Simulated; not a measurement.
# CsBr (Pm-3m): a series of runs

One crystal, CsBr, is run at these levels: PBE; tasks: single point.

Everything below comes from runs of the program. Logs are shortened: lines on timing, memory, paths and dates and some standing lists are left out, and cuts for length are marked.

## 1. The crystal as given

Symmetry: Pm-3m, No. 221, cubic system. Conventional cell: a = 4.326 Å, b = 4.326 Å, c = 4.326 Å, α = 90.00°, β = 90.00°, γ = 90.00°. Cs (site symmetry m-3m) is surrounded by 8 Br at 3.75 Å. Br (site symmetry m-3m) has 8 Cs at 3.75 Å as nearest neighbours.

The cell comes from a database or a generator and needn't be the stable form of this composition.

## 2. Single point, PBE, 38.04 Å³/atom (volume scaled by 0.94)

The input, input.yaml:

```yaml
crystal:
  lattice:
    - [4.2373194383, 0.0, 0.0]
    - [0.0, 4.2373194383, 0.0]
    - [0.0, 0.0, 4.2373194383]
  atoms:
    - { symbol: Cs, position: [0.0, 0.0, 0.0] }
    - { symbol: Br, position: [0.5, 0.5, 0.5] }
kpoints:
  mp_grid: { grid: [6, 6, 6] }
scf:
  occupations: { method: fermi_dirac, width: 0.05 }
hamiltonian:
  xc: pbe
  pseudopotentials: { kind: all_electron, lapw: { basis_error: 0.0005 } }
output:
  forces: true
  stress: true
  eigenvalues: true
```

Potentials or basis: all-electron LAPW, scalar-relativistic.

Started as:

```
$ dft run input.yaml --threads 1 --pin off --max-ram 3072MiB --backend cpu --events-out ev --progress --plain --runs-dir out
```

What it wrote:

```text
Warning: RAYON_NUM_THREADS=1 ignored (pool sized by the plan → 1); use --threads N
LAPW: plane waves up to 5.453 Å⁻¹, error target 5.0e-4 eV per atom; small_component_spin mean_spin; Br in spheres of 1.801 Å, 23 of its electrons in bands, Dirac shells []; Cs in spheres of 1.868 Å, 27 of its electrons in bands, Dirac shells [] (how accurate: hamiltonian.pseudopotentials.lapw.basis_error, Limitations)
Engine: dft, x86_64-unknown-linux-gnu
Pseudopotentials: kind: all_electron
Pseudopotential: Cs, LAPW, valence charge 27, lapw/all_electron/scalar/gaussian/Cs, Koelling and Harmon's equation, gaussian nucleus
Pseudopotential: Br, LAPW, valence charge 23, lapw/all_electron/scalar/gaussian/Br, Koelling and Harmon's equation, gaussian nucleus
Functional definition: PBE
  parameter kappa = 0.804
  parameter beta = 0.06672455060314922
  exchange = pbe_x(kappa = kappa, mu = beta*pi^2/3)
  correlation = pbe_c(beta = beta)
Crystal: 2 atoms, lattice volume = 76.081 Å³
Basis set: ecut = 113.27877695397568 eV, 203 PW (Γ), exchange–correlation at level 2
Bands: 30, of which v1, the nominal top of the filled ones, is band 25 counted from 1 (24 counted from 0)
Symmetry: 48 space group operations
Space group: Pm-3m (ITA 221), of the structure as read, at distance tolerance 4.2e-5 Å
k-points: 20 of 216
Non-local potential: Cs, projectors of the file, none
Non-local potential: Br, projectors of the file, none
Initial density: superposition of atomic densities (chi_scale 0.1, normalization cell, long waves kept (reshape's long-wave potential 0.00 eV rms))
Initial wavefunctions: plane waves of lowest kinetic energy (no species holds an atomic orbital)
Functional: x = pbe(κ = 0.804, μ = 0.2195149727645171), c = pbe(β = 0.06672455060314922)
iter 1 solved again at ethr=6.70e-4 eV; its pass at ethr=1.00e-1 eV (dr2=3.35e-1 eV) is discarded
SCF iter   1: F=—  HF=-282814.450190 eV  |F-HF|=—  |Δ(HF+E_count)|=         —  Δρ=1.22e-2  dr2=3.35e-1  ethr=6.70e-4  ⟨swp⟩=2.8  Hψ=3562  notcnv=0
preconditioner: auto → Resta (q_TF=auto, 2.544 Å⁻¹)  ε∞=2.6  [insulator: Δε(μ)=5.324 eV  Ē_g=12.431 eV  σ=0.050 eV  W_gap=1.00  n_scr=18 (ndim 8)  ℏωp=15.9 eV  f_vac=0.079  D(μ)=0.00/eV (n_scr^D=0)  ε∞_Penn≈2.6]
SCF iter   2: F=—  HF=-282814.204940 eV  |F-HF|=—  |Δ(HF+E_count)|=   2.45e-1  Δρ=5.89e-3  dr2=8.67e-2  ethr=6.70e-4  ⟨swp⟩=2.5  Hψ=2056  notcnv=0
SCF iter   3: F=—  HF=-282814.198700 eV  |F-HF|=—  |Δ(HF+E_count)|=   6.24e-3  Δρ=3.53e-3  dr2=3.26e-2  ethr=1.73e-4  ⟨swp⟩=2.0  Hψ=1982  notcnv=0
iter 4 solved again at ethr=4.00e-6 eV; its pass at ethr=6.51e-5 eV (dr2=2.00e-3 eV) is discarded
SCF iter   4: F=—  HF=-282814.201952 eV  |F-HF|=—  |Δ(HF+E_count)|=         —  Δρ=8.66e-4  dr2=2.00e-3  ethr=4.00e-6  ⟨swp⟩=2.0  Hψ=3192  notcnv=0
the basis was enlarged: its passes take 94.4 KiB over the memory plan, 1 of 1 planned eigensolver slots
SCF iter   5: F=—  HF=-282814.202045 eV  |F-HF|=—  |Δ(HF+E_count)|=   9.27e-5  Δρ=2.06e-4  dr2=4.74e-5  ethr=3.99e-6  ⟨swp⟩=2.5  Hψ=1963  notcnv=0
SCF iter   6: F=—  HF=-282814.202130 eV  |F-HF|=—  |Δ(HF+E_count)|=   8.47e-5  Δρ=4.85e-5  dr2=2.00e-6  ethr=9.49e-8  ⟨swp⟩=3.0  Hψ=2041  notcnv=0
SCF iter   7: F=—  HF=-282814.202142 eV  |F-HF|=—  |Δ(HF+E_count)|=   1.26e-5  Δρ=2.78e-5  dr2=6.55e-7  ethr=4.00e-9  ⟨swp⟩=3.0  Hψ=2043  notcnv=0
SCF iter   8: F=-282814.202144 eV  HF=-282814.202144 eV  |F-HF|=6.84e-8  |Δ(HF+E_count)|=   1.73e-6  Δρ=5.65e-6  dr2=3.65e-8  ethr=1.31e-9  ⟨swp⟩=3.0  Hψ=2067  notcnv=0
SCF 1 converged in 8 iterations: F = -282814.202144 eV  dr2 = 3.65e-8
SCF converged after 8 iterations
Free energy (F): -282814.202144 eV
Harris-Foulkes:  -282814.202144 eV  (|F-HF|=6.84e-8)
Internal energy: -282814.202144 eV  (E = F + TS)
E sigma→0 (E₀):  -282814.202144 eV
Fermi energy:    8.277452 eV
--- Per-component energies (eV) ---
  E_band       = -3402.902189
  E_kinetic    = 297963.488006
  E_xc         = -7754.213669
  E_electrostatic = -573023.476481  (all electrons and nuclei)
  E_smearing   = -0.000000  (= −TS)
  E_closure    = 0.000000  (closes the sum)
  E_atoms      = -282808.241084  (free atoms, spherical and without spin; not in F)
  Σ components = -282814.202144   (vs F -282814.202144, Δ=0.00e0)
  Basis errors (estimates in eV, not in F): energy 2.0e-4 per atom: plane waves 1.8e-4 (1.3e-4 summed), levels above the bands 2.1e-53, relativity 2.3e-8, radial functions 2.3e-5, core shells 2.6e-7; eigenvalues (radial functions only) 2.3e-5; not estimated: angular momenta, meshes, grids; target (lapw.basis_error) 5.0e-4; muffin-tin radii Br 1.801 Å, Cs 1.868 Å
--- Forces (eV/Å), atoms counted from 1 ---
  atom   1  Cs    -0.00000000     0.00000000    -0.00000000
  atom   2  Br     0.00000000    -0.00000000    -0.00000000
  max |Σ_I F_I| component: 9.53e-31 eV/Å
--- Stress (GPa, compression-positive) ---
        1.696427      -0.000000       0.000000
       -0.000000       1.696427       0.000000
        0.000000       0.000000       1.696427
  P = ⅓ Tr σ = 1.6964 GPa (16.964 kbar)
--- Band table (eV; the first three rows and the last of 20) ---
  k-point 0: bands = ["-207.1209", "-159.0889", "-159.0889", "-159.0889", "-147.6585", "-147.6585", "-147.6585", "-61.1849", "-61.1849", "-61.1827", "-61.1827", "-61.1827", "-52.3855", "-52.3855", "-52.3855", "-52.3848", "-52.3848", "-13.8426", "-6.5444", "-0.4239", "-0.4239", "-0.4239", "5.8761", "5.8761", "5.8761", "10.5362", "10.7566", "10.7566", "15.1200", "15.1200"]
  k-point 1: bands = ["-207.1209", "-159.0889", "-159.0889", "-159.0889", "-147.6585", "-147.6585", "-147.6585", "-61.1849", "-61.1849", "-61.1827", "-61.1827", "-61.1827", "-52.3855", "-52.3855", "-52.3855", "-52.3848", "-52.3848", "-13.8270", "-6.5503", "-0.5366", "-0.3941", "-0.3941", "5.4409", "5.8184", "5.8184", "10.9381", "11.2161", "11.3917", "14.9510", "14.9510"]
  k-point 2: bands = ["-207.1209", "-159.0889", "-159.0889", "-159.0889", "-147.6585", "-147.6585", "-147.6585", "-61.1849", "-61.1849", "-61.1827", "-61.1827", "-61.1827", "-52.3855", "-52.3855", "-52.3855", "-52.3848", "-52.3848", "-13.7955", "-6.5643", "-0.7383", "-0.3329", "-0.3329", "4.7599", "5.6988", "5.6988", "11.4247", "12.5756", "12.8729", "14.7874", "14.8442"]
  k-point 19: bands = ["-207.1209", "-159.0889", "-159.0889", "-159.0889", "-147.6585", "-147.6585", "-147.6585", "-61.1849", "-61.1849", "-61.1827", "-61.1827", "-61.1827", "-52.3855", "-52.3855", "-52.3855", "-52.3848", "-52.3848", "-13.6769", "-6.3497", "-0.8635", "-0.8635", "-0.8635", "4.6093", "4.6093", "4.6093", "14.3729", "14.3729", "14.3729", "15.2066", "15.2066"]
```

It took 1.9 s on 1 thread of AMD EPYC 9R45 (Zen 5), shared host; peak memory 0.28 GiB.

What came out:

```
Free energy            : -282814.2021 eV
Pressure               : 1.7 GPa
Band gap on the k mesh : 4.66 eV, direct
```

Caveat: spin-orbit coupling is left out, which moves the levels of the heavy elements.

## 3. Single point, PBE, 38.85 Å³/atom (volume scaled by 0.96)

Changes to input.yaml since step 2:

```diff
@@ -2,5 +2,5 @@
   lattice:
-    - [4.2373194383, 0.0, 0.0]
-    - [0.0, 4.2373194383, 0.0]
-    - [0.0, 0.0, 4.2373194383]
+    - [4.2671606992, 0.0, 0.0]
+    - [0.0, 4.2671606992, 0.0]
+    - [0.0, 0.0, 4.2671606992]
   atoms:
```

Potentials or basis: all-electron LAPW, scalar-relativistic.

Started as:

```
$ dft run input.yaml --threads 1 --pin off --max-ram 3072MiB --backend cpu --events-out ev --progress --plain --runs-dir out
```

Wall time 1.9 s (1 thread of AMD EPYC 9R45 (Zen 5), shared host); peak memory 0.29 GiB.

It converged, with:

```
Free energy            : -282814.2172 eV
Pressure               : 1.3 GPa
Band gap on the k mesh : 4.58 eV, direct
```

Caveat: spin-orbit coupling is left out, which moves the levels of the heavy elements.

## 4. Single point, PBE, 39.66 Å³/atom (volume scaled by 0.98)

Changes to input.yaml since step 3:

```diff
@@ -2,5 +2,5 @@
   lattice:
-    - [4.2671606992, 0.0, 0.0]
-    - [0.0, 4.2671606992, 0.0]
-    - [0.0, 0.0, 4.2671606992]
+    - [4.2965903236, 0.0, 0.0]
+    - [0.0, 4.2965903236, 0.0]
+    - [0.0, 0.0, 4.2965903236]
   atoms:
```

Started as:

```
$ dft run input.yaml --threads 1 --pin off --max-ram 3072MiB --backend cpu --events-out ev --progress --plain --runs-dir out
```

It took 1.9 s on 1 thread of AMD EPYC 9R45 (Zen 5), shared host; peak memory 0.3 GiB.

It converged, with:

- Free energy: -282814.2283 eV
- Pressure: 0.9 GPa
- Band gap on the k mesh: 4.50 eV, direct

Caveat: spin-orbit coupling is left out, which moves the levels of the heavy elements.

## 5. Single point, PBE, 40.47 Å³/atom

Changes to input.yaml since step 4:

```diff
@@ -2,5 +2,5 @@
   lattice:
-    - [4.2965903236, 0.0, 0.0]
-    - [0.0, 4.2965903236, 0.0]
-    - [0.0, 0.0, 4.2965903236]
+    - [4.32562222, 0.0, 0.0]
+    - [0.0, 4.32562222, 0.0]
+    - [0.0, 0.0, 4.32562222]
   atoms:
```

Started as:

```
$ dft run input.yaml --threads 1 --pin off --max-ram 3072MiB --backend cpu --events-out ev --progress --plain --runs-dir out
```

Run time: 1.9 s. Hardware: 1 thread of AMD EPYC 9R45 (Zen 5), shared host; peak memory 0.3 GiB.

It converged, with:

- Free energy: -282814.2360 eV
- Pressure: 0.6 GPa
- Band gap on the k mesh: 4.42 eV, indirect (least direct gap 4.43 eV)

Caveat: spin-orbit coupling is left out, which moves the levels of the heavy elements.

## 6. Single point, PBE, 41.28 Å³/atom (volume scaled by 1.02)

Changes to input.yaml since step 5:

```diff
@@ -2,5 +2,5 @@
   lattice:
-    - [4.32562222, 0.0, 0.0]
-    - [0.0, 4.32562222, 0.0]
-    - [0.0, 0.0, 4.32562222]
+    - [4.3542695596, 0.0, 0.0]
+    - [0.0, 4.3542695596, 0.0]
+    - [0.0, 0.0, 4.3542695596]
   atoms:
```

Potentials or basis: all-electron LAPW, scalar-relativistic.

Started as:

```
$ dft run input.yaml --threads 1 --pin off --max-ram 3072MiB --backend cpu --events-out ev --progress --plain --runs-dir out
```

Wall time 1.9 s (1 thread of AMD EPYC 9R45 (Zen 5), shared host); peak memory 0.3 GiB.

The run converged. Its results:

```
Free energy            : -282814.2407 eV
Pressure               : 0.3 GPa
Band gap on the k mesh : 4.35 eV, indirect (least direct gap 4.36 eV)
```

Caveat: spin-orbit coupling is left out, which moves the levels of the heavy elements.

## 7. Single point, PBE, 42.09 Å³/atom (volume scaled by 1.04)

Changes to input.yaml since step 6:

```diff
@@ -2,5 +2,5 @@
   lattice:
-    - [4.3542695596, 0.0, 0.0]
-    - [0.0, 4.3542695596, 0.0]
-    - [0.0, 0.0, 4.3542695596]
+    - [4.3825448296, 0.0, 0.0]
+    - [0.0, 4.3825448296, 0.0]
+    - [0.0, 0.0, 4.3825448296]
   atoms:
```

Started as:

```
$ dft run input.yaml --threads 1 --pin off --max-ram 3072MiB --backend cpu --events-out ev --progress --plain --runs-dir out
```

Run time: 1.8 s. Hardware: 1 thread of AMD EPYC 9R45 (Zen 5), shared host; peak memory 0.3 GiB.

The run converged. Its results:

| Item | Value |
| --- | --- |
| Free energy | -282814.2425 eV |
| Pressure | 0.1 GPa |
| Band gap on the k mesh | 4.27 eV, indirect (least direct gap 4.29 eV) |

Caveat: spin-orbit coupling is left out, which moves the levels of the heavy elements.

## 8. Single point, PBE, 42.90 Å³/atom (volume scaled by 1.06)

Changes to input.yaml since step 7:

```diff
@@ -2,5 +2,5 @@
   lattice:
-    - [4.3825448296, 0.0, 0.0]
-    - [0.0, 4.3825448296, 0.0]
-    - [0.0, 0.0, 4.3825448296]
+    - [4.4104598805, 0.0, 0.0]
+    - [0.0, 4.4104598805, 0.0]
+    - [0.0, 0.0, 4.4104598805]
   atoms:
```

Started as:

```
$ dft run input.yaml --threads 1 --pin off --max-ram 3072MiB --backend cpu --events-out ev --progress --plain --runs-dir out
```

It took 1.9 s on 1 thread of AMD EPYC 9R45 (Zen 5), shared host; peak memory 0.3 GiB.

Results (log left out):

```
Free energy            : -282814.2420 eV
Pressure               : -0.2 GPa
Band gap on the k mesh : 4.20 eV, indirect (least direct gap 4.23 eV)
```

Caveat: spin-orbit coupling is left out, which moves the levels of the heavy elements.

## 9. The reference run

An earlier run on the cell as given: functional PBE; potentials or basis all-electron LAPW, scalar-relativistic; cutoff 100 eV (chosen from the basis error); basis error allowed 0.001 eV/atom; k mesh 6 × 6 × 6; occupations fermi-dirac, width 0.05 eV; no spin polarisation.

- Pressure: 0.6 GPa
- Band gap on the k mesh: 4.42 eV, indirect (least direct gap 4.43 eV)
- Loewdin charges: Cs +0.79; Br -0.71 e
